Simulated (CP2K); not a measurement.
CuPd (Skaergaardite) under changes of volume

One of the cells (13.339 Å³/atom); the others are scaled copies at fixed shape and fractional positions:

```
Pd Cu
1.0
     2.98800    0.00000    0.00000
     0.00000    2.98800    0.00000
     0.00000    0.00000    2.98800
Pd Cu
1 1
Direct
  0.50000 0.50000 0.50000
  0.00000 0.00000 0.00000
```

```yaml
Program: CP2K 2026.2
Functional: PBE
Potentials_or_basis: POTENTIAL_UZH Pd GTH-PBE-q18, Cu GTH-PBE-q11; TZVP-MOLOPT-PBE-GTH basis
Density_cutoff: 6803 eV
k_mesh: 9 × 9 × 9
Occupations: fermi-dirac, width 0.05 eV
Spin: no spin polarisation
```

| volume (Å³/atom) | energy over the lowest point (meV/atom) | pressure (GPa) |
| --- | --- | --- |
| 12.538 | 72.70 | 19.6 |
| 12.805 | 44.34 | 14.6 |
| 13.072 | 23.92 | 10.1 |
| 13.339 | 8.77 | 6.1 |
| 13.605 | 1.63 | 2.6 |
| 13.872 | 0.00 | -0.5 |
| 14.139 | ? | ? |

What does the run at 14.139 Å³/atom give?

Energy over the lowest point 3.25 meV/atom; pressure -3.3 GPa.

Worked out: A Birch-Murnaghan fit of order 3 (a polynomial in V^(-2/3)) to the other rows has its minimum at 13.80 Å³/atom with B0 = V·E''(V) = 191 GPa (rough, since the energies scatter). It gives 4.71 meV/atom at 14.139 Å³/atom, against the run's 3.25, and -dE/dV = -4.6 GPa, against -3.3.

Energies are extrapolated to zero smearing.

Caveats: the basis of atomic orbitals isn't converged, which shifts pressures, moduli and gaps.

Timing: 7 timed runs behind this (PBE single point; inputs of 2 atoms) needed 86 s to 2.2 min of wall time each (median 96 s), on one thread of Arm Neoverse V2. Launch command: `OMP_NUM_THREADS=1 cp2k.psmp -i cupd_eos.inp -o cupd_eos.out`. The hosts were shared with other jobs.
